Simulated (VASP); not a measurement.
Crystal: LuAs.

```
CELL_PARAMETERS angstrom
0.00000 2.83819 2.83819
2.83819 0.00000 2.83819
2.83819 2.83819 0.00000
ATOMIC_POSITIONS crystal
Lu 0.50000 0.50000 0.50000
As 0.00000 0.00000 0.00000
```

The cell is a database's computed one.

* Program: VASP 6.6.1
* Task: relaxation of cell and atoms
* Functional: PBEsol
* Dispersion: D3(BJ)
* Potentials or basis: VASP PAW PBE potentials, release 64 (Lu, As)
* Cutoff: 600 eV
* k mesh: 8 × 8 × 8
* Occupations: fermi-dirac, width 0.05 eV
* Spin: no spin polarisation

At the start: pressure -5.4 GPa; volume 22.86 Å³/atom.

**Question.** Where does the relaxation end?

**Answer.** Over 3 steps the energy falls by 26.9 meV/atom and the volume is 21.39 Å³/atom (-6.5 %); space group Fm-3m (No. 225, to 0.05 Å).

Step by step:
```
step  energy change (eV)  largest force (eV/Å)  pressure (GPa)  volume (Å³)
   1              0.0000                0.0000           -5.42        45.73
   2             -0.0260                0.0000            4.35        40.80
   3             -0.0538                0.0000           -0.02        42.77
```

Final structure:
```
Lu As
1.0
     0.00000    2.77574    2.77574
     2.77574    0.00000    2.77574
     2.77574    2.77574    0.00000
Lu As
1 1
Direct
  0.50000 0.50000 0.50000
  0.00000 0.00000 0.00000
```

Caveat: the PAW data sets were made with another functional, which shifts forces and pressure a little; pairwise dispersion overbinds metals, which lowers pressure and volume.

Cost: the PBEsol+D3(BJ) cell relaxation behind this (2 atoms in its input) took 79 s on one MPI rank of Intel Xeon Platinum 8488C (Sapphire Rapids). Launch command: `mpirun -np 1 vasp_std > vasp.out`. The host was shared with other jobs.
